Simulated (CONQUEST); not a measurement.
# ScAs (Fm-3m) in CONQUEST: notebook

The runs below take ScAs through relaxation of the atoms, single point, with PBEint, LDA, LDA-GTH, PBEsol.

All numbers are computed with CONQUEST 1.3; they aren't measurements. Logs are shortened: lines on timing, memory, paths and dates and some standing lists are left out, and cuts for length are marked.

## 1. Starting point

The structure is cubic, space group Fm-3m (No. 225). The conventional cell has a = 5.464 Å, b = 5.464 Å, c = 5.464 Å, α = 90.00°, β = 90.00°, γ = 90.00°. Around As (site symmetry m-3m) lie 6 Sc at 2.73 Å. Around Sc (site symmetry m-3m) lie 6 As at 2.73 Å.

## 2. Relaxation of the atoms, PBEint (atoms moved at random, drawn with an rms of 0.15 Å)

Input file Conquest_input:

```
IO.Title ScAs
IO.Coordinates coords.dat
IO.FractionalAtomicCoords F
IO.Iprint 2
IO.Iprint_init 1
General.NumberOfSpecies 2
General.PseudopotentialType hamann
General.FunctionalType -60062
General.DifferentFunctional T
AtomMove.TypeOfRun cg
AtomMove.FullStress T
Grid.GridCutoff 150
DM.SolutionMethod diagon
Diag.MPMesh T
Diag.GammaCentred T
Diag.MPMeshX 7
Diag.MPMeshY 7
Diag.MPMeshZ 5
Diag.kT 0.00734986
minE.SCTolerance 1e-6
Diag.SmearingType 1
Diag.MPOrder 1
SC.MaxIters 100
IO.AtomChargeOutput T
General.PartitionMethod Hilbert
SC.LateStageReset 2
AtomMove.NumSteps 30
AtomMove.WriteExtXYZ T
AtomMove.OutputFreq 1
AtomMove.WriteXSF F
AtomMove.MaxForceTol 5e-4
AtomMove.CGLineMin safe
IO.DumpChargeDensity T
IO.DumpTotPot T
%block ChemicalSpeciesLabel
1 74.920 As
2 44.960 Sc
%endblock
```

Input file coords.dat:

```
    7.3012052908     0.0000000000     0.0000000000
    0.0000000000     7.3012052908     0.0000000000
    0.0000000000     0.0000000000    10.3254635450
4
  0.0257002426   0.0296209899   5.2677520622 1 T T T
  3.6763028880   3.6802236352   0.1050202897 1 T T T
  0.0611914015   0.1574504921   0.1500599617 2 T T T
  3.7117940469   3.8080531375   5.3127917342 2 T T T
```

Potentials or basis: PseudoDojo NC PBE, SZ, grid cutoff 150 Ha.

On the command line:

```
$ Conquest
```

Output:

```text
Simulation cell dimensions:     7.3012 a0 x     7.3012 a0 x    10.3255 a0

      Atomic coordinates (a0)
         Atom         X         Y         Z  Species
            1    0.0257    0.0296    5.2678        1
            2    3.6763    3.6802    0.1050        1
            3    0.0612    0.1575    0.1501        2
            4    3.7118    3.8081    5.3128        2

         Monkhorst-Pack mesh:   7 x   7 x   5 gamma-centred
        This calculation includes non-local pseudopotentials,
         with a maximum core radius of      8.11966410

    Job title: ScAs
    Job to be run: CG atomic relaxation

    Ground state search:
      Support functions represented with PAO basis
      1:1 PAO to SF mapping
      Non-spin-polarised electrons
      Solving for the K matrix using diagonalisation
      Using order  1 Methfessel-Paxton smearing

    Integration grid size:     48 x   48 x   60

    Integration grid spacing:  0.152 a0 x 0.152 a0 x 0.172 a0

    Number of species:  2
    --------------------------------------------------------
    |   #  mass (au)  Charge (e)  SF Rad (a0)  NSF  Label  |
    --------------------------------------------------------
    |   1     74.920      15.000        7.228    9  As     |
    |   2     44.960      11.000        8.432   10  Sc     |
    --------------------------------------------------------
          SCF tolerance:                 0.00000100
          SCF iterations:               100

    LibXC version:  6. 2. 2
    Using the GGA functional PBE for hybrid interfaces
    Using the GGA functional PBE for hybrid interfaces

           radial cut-off to be used is taken to be max PAO cut-off radius for this species:    6.962356

           greatest ang. mom. for making density from PAOs:  2

           radial cut-off to be used is taken to be max PAO cut-off radius for this species:    8.119664

           greatest ang. mom. for making density from PAOs:  2
    Minimum blocs/proc is     2160. Maximum blocs/proc is     2160
    set_atom_dens: In set_atomic_density, electrons :      52.000000000000
 matrix_size & matrix_size_padH =           38          38

    Screened ion int: energy:    -235.362306487612 Ha

    cg_run: starting relaxation with safemin line minimisation
    cg_run: Tolerance:   0.0005 Ha/a0 Maximum steps:   30
      PulayMixSC: Starting Pulay mixing, A_up =  0.500 A_dn =  0.500
      PulayMixSC: Spin non-polarised calculation.
          Harris-Foulkes Energy            :      -308.399688715721197 Ha
          Free Energy (E-TS)               :      -308.399725771251269 Ha
      PulayMixSC: Pulay iteration     1 residual:              0.21909E-02
          Harris-Foulkes Energy            :      -308.379664535356710 Ha
          Free Energy (E-TS)               :      -308.379704459328593 Ha
      PulayMixSC: Pulay iteration     2 residual:              0.14587E-02
          Harris-Foulkes Energy            :      -308.370175722539329 Ha
          Free Energy (E-TS)               :      -308.370137608479411 Ha
      PulayMixSC: Pulay iteration     3 residual:              0.43945E-03
          Harris-Foulkes Energy            :      -308.369902139959947 Ha
          Free Energy (E-TS)               :      -308.369887733440805 Ha
      PulayMixSC: Pulay iteration     4 residual:              0.99122E-04
          Harris-Foulkes Energy            :      -308.369854150758670 Ha
          Free Energy (E-TS)               :      -308.369827849737874 Ha
      PulayMixSC: Pulay iteration     5 residual:              0.17219E-04
          Harris-Foulkes Energy            :      -308.369850490660838 Ha
          Free Energy (E-TS)               :      -308.369825495096393 Ha
      PulayMixSC: Pulay iteration     6 residual:              0.24672E-05
          Harris-Foulkes Energy            :      -308.369850830769110 Ha
          Free Energy (E-TS)               :      -308.369826035959704 Ha
      PulayMixSC: Pulay iteration     7 residual:              0.26201E-06
      PulayMixSC: Reached SCF tolerance of  0.26201E-06 after      7 iterations
      | Number of electrons      =        52.000047
      | GS Energy with kT -> 0   =      -308.369834300896173 Ha
      | Free Energy as E-TS      =      -308.369826035959704 Ha
      |* Harris-Foulkes energy   =      -308.369850830769110 Ha
      |* DFT total energy        =      -308.369850829421011 Ha

      force: Forces on atoms (Ha/a0)
      force:  Atom   X              Y              Z
      force:     1   0.0021481414   0.0076238208   0.0028873837
      force:     2   0.0021481414   0.0076238208   0.0028873837
      force:     3  -0.0020748363  -0.0076290203  -0.0026954375
      force:     4  -0.0020748363  -0.0076290203  -0.0026954375

      force: Maximum force :        0.00762902(Ha/a0) on atom         3 in y direction
      force: Force Residual:        0.00839185 Ha/a0
      force: Total stress:          1.12742551    -0.15393524     0.03519162 GPa
                            -0.15393524     1.58021728     0.08436475
                             0.03519162     0.08436475     1.45088651
      force: Average pressure:     -1.38617643 GPa

      get_E_and_F: Change in energy during last step of electronic optimisation: -0.34011E-06

    GeomOpt - Iter:    0 MaxF:   0.00762902 Ha/a0 E:    -308.36985083 Ha dE:     0.00000000 Ha

    cg_run: gamma =   0.00000000

      safemin: seeking bracketing triplet of points

      PulayMixSC: Starting Pulay mixing, A_up =  0.500 A_dn =  0.500
      PulayMixSC: Spin non-polarised calculation.
          Harris-Foulkes Energy            :      -308.370037135845052 Ha
          Free Energy (E-TS)               :      -308.370014840099429 Ha
      PulayMixSC: Pulay iteration     1 residual:              0.97125E-05
          Harris-Foulkes Energy            :      -308.370036475345330 Ha
          Free Energy (E-TS)               :      -308.370014181139027 Ha
      PulayMixSC: Pulay iteration     2 residual:              0.40555E-05
          Harris-Foulkes Energy            :      -308.370036500286858 Ha
          Free Energy (E-TS)               :      -308.370014215337903 Ha
      PulayMixSC: Pulay iteration     3 residual:              0.11945E-05
          Harris-Foulkes Energy            :      -308.370036971025399 Ha
          Free Energy (E-TS)               :      -308.370014668726469 Ha
      PulayMixSC: Pulay iteration     4 residual:              0.90712E-07
      PulayMixSC: Reached SCF tolerance of  0.90712E-07 after      4 iterations
      | Number of electrons      =        52.000046
      | GS Energy with kT -> 0   =      -308.370022102826113 Ha
      | Free Energy as E-TS      =      -308.370014668726469 Ha
      |* Harris-Foulkes energy   =      -308.370036971025399 Ha
      |* DFT total energy        =      -308.370036970852823 Ha
      get_E_and_F: Change in energy during last step of electronic optimisation: -0.47074E-06
      PulayMixSC: Starting Pulay mixing, A_up =  0.500 A_dn =  0.500
      PulayMixSC: Spin non-polarised calculation.
          Harris-Foulkes Energy            :      -308.370206640674894 Ha
          Free Energy (E-TS)               :      -308.370187399117526 Ha
      PulayMixSC: Pulay iteration     1 residual:              0.97033E-05
          Harris-Foulkes Energy            :      -308.370206361821147 Ha
          Free Energy (E-TS)               :      -308.370187188661930 Ha
      PulayMixSC: Pulay iteration     2 residual:              0.40532E-05
[... 89 lines left out ...]
      PulayMixSC: Pulay iteration     1 residual:              0.15700E-03
          Harris-Foulkes Energy            :      -308.367751335677724 Ha
          Free Energy (E-TS)               :      -308.367744920904897 Ha
      PulayMixSC: Pulay iteration     2 residual:              0.65858E-04
          Harris-Foulkes Energy            :      -308.367747067375376 Ha
          Free Energy (E-TS)               :      -308.367740702788467 Ha
      PulayMixSC: Pulay iteration     3 residual:              0.20536E-04
          Harris-Foulkes Energy            :      -308.367746461705963 Ha
          Free Energy (E-TS)               :      -308.367740152845158 Ha
      PulayMixSC: Pulay iteration     4 residual:              0.90091E-05
          Harris-Foulkes Energy            :      -308.367745979340725 Ha
          Free Energy (E-TS)               :      -308.367739619708345 Ha
      PulayMixSC: Pulay iteration     5 residual:              0.13462E-05
          Harris-Foulkes Energy            :      -308.367746362521416 Ha
          Free Energy (E-TS)               :      -308.367739999228604 Ha
      PulayMixSC: Pulay iteration     6 residual:              0.25680E-06
      PulayMixSC: Reached SCF tolerance of  0.25680E-06 after      6 iterations
      | Number of electrons      =        52.000043
      | GS Energy with kT -> 0   =      -308.367742120326227 Ha
      | Free Energy as E-TS      =      -308.367739999228604 Ha
      |* Harris-Foulkes energy   =      -308.367746362521416 Ha
      |* DFT total energy        =      -308.367746362128116 Ha
      get_E_and_F: Change in energy during last step of electronic optimisation: -0.38318E-06

      safemin: Interpolating minimum

      PulayMixSC: Starting Pulay mixing, A_up =  0.500 A_dn =  0.500
      PulayMixSC: Spin non-polarised calculation.
          Harris-Foulkes Energy            :      -308.371138266860612 Ha
          Free Energy (E-TS)               :      -308.371137423117318 Ha
      PulayMixSC: Pulay iteration     1 residual:              0.19865E-03
          Harris-Foulkes Energy            :      -308.371024800362306 Ha
          Free Energy (E-TS)               :      -308.371030004107695 Ha
      PulayMixSC: Pulay iteration     2 residual:              0.83947E-04
          Harris-Foulkes Energy            :      -308.371024620191179 Ha
          Free Energy (E-TS)               :      -308.371023768831265 Ha
      PulayMixSC: Pulay iteration     3 residual:              0.37922E-04
          Harris-Foulkes Energy            :      -308.371015523665733 Ha
          Free Energy (E-TS)               :      -308.371019567632231 Ha
      PulayMixSC: Pulay iteration     4 residual:              0.14533E-04
          Harris-Foulkes Energy            :      -308.371016619332295 Ha
          Free Energy (E-TS)               :      -308.371019117472486 Ha
      PulayMixSC: Pulay iteration     5 residual:              0.93310E-06
      PulayMixSC: Reached SCF tolerance of  0.93310E-06 after      5 iterations
      | Number of electrons      =        52.000046
      | GS Energy with kT -> 0   =      -308.371018284759089 Ha
      | Free Energy as E-TS      =      -308.371019117472486 Ha
      |* Harris-Foulkes energy   =      -308.371016619332295 Ha
      |* DFT total energy        =      -308.371016594679190 Ha

      force: Forces on atoms (Ha/a0)
      force:  Atom   X              Y              Z
      force:     1  -0.0000298151  -0.0000513514   0.0002112743
      force:     2  -0.0000298164  -0.0000513449   0.0002112756
      force:     3   0.0001138368  -0.0000616888   0.0000292817
      force:     4   0.0001138329  -0.0000616830   0.0000292821

      force: Maximum force :        0.00021128(Ha/a0) on atom         2 in z direction
      force: Force Residual:        0.00018136 Ha/a0
      force: Total stress:          1.65867731    -0.01304821     0.00158618 GPa
                            -0.01304821     1.51670645    -0.01066317
                             0.00158618    -0.01066317     1.52677314
      force: Average pressure:     -1.56738563 GPa

      get_E_and_F: Change in energy during last step of electronic optimisation: -0.10957E-05
      safemin: exit after    7 iterations with energy     -308.3710166193 Ha

      Simulation cell dimensions:     7.3012 a0 x     7.3012 a0 x    10.3255 a0

      Atomic coordinates (a0)
         Atom         X         Y         Z  Species
            1    0.0438    0.0940    5.2921        1
            2    3.6944    3.7446    0.1294        1
            3    0.0437    0.0930    0.1273        2
            4    3.6943    3.7436    5.2900        2

    GeomOpt - Iter:    1 MaxF:   0.00021128 Ha/a0 E:    -308.37101662 Ha dE:    -0.00116579 Ha

    Force Residual:              0.00018136 Ha/a0
    Maximum force:               0.00021128 Ha/a0
    Force tolerance:             0.00050000 Ha/a0
    Energy change:              -0.00116579 Ha

    GeomOpt converged in    1 iterations
    cg_run: maximum force below threshold:      0.00021 Ha/a0

    BIBLIOGRAPHY: Please consider citing the following references in the conquest.bib file

    CONQUEST:         Bowler2002pt, Miyazaki2004, Nakata2020
    Basis:            Bowler2019
    DM:               Bowler:2006xr
    Pseudopotentials: Hamann2013, Bowler2019
    XC references from LibXC:

    Warnings written to file Conquest_warnings; please check
```

Wall time 2.6 min (1 thread of Intel Xeon 6975P-C (Granite Rapids), shared host); peak memory 0.74 GiB.

What came out:

- Free energy: -8391.2029 eV
- Energy gained by relaxing: 7.9 meV/atom
- Ionic steps: 2
- Pressure after relaxing: -1.6 GPa
- Largest force after relaxing: 0.011 eV/Å
- Band gap on the k mesh: none (metal or under the smearing width)
- Mulliken charges: As -0.83; Sc +0.83 e

Forces on the atoms (eV/Å):
```
As  -0.002 -0.003  0.011
As  -0.002 -0.003  0.011
Sc   0.006 -0.003  0.002
Sc   0.006 -0.003  0.002
```

The path:
```csv
step,energy change (eV),largest force (eV/Å)
1,0.0000,0.4335
2,-0.0317,0.0113
```

Final structure:
```
As Sc
1.0
     3.86363    0.00000    0.00000
     0.00000    3.86363    0.00000
     0.00000    0.00000    5.46400
As Sc
2 2
Direct
  0.00601 0.01288 0.51253
  0.50601 0.51288 0.01253
  0.00598 0.01274 0.01233
  0.50598 0.51274 0.51233
```

Caveat: the potentials were made for another functional, which shifts forces and pressure; the atomic basis is small; Mulliken charges move with the basis; the energies along the path lack the entropy term of the smearing; the basis of atomic orbitals isn't converged, which shifts pressures, moduli and gaps.

(Part 1 of 2 ends here.)
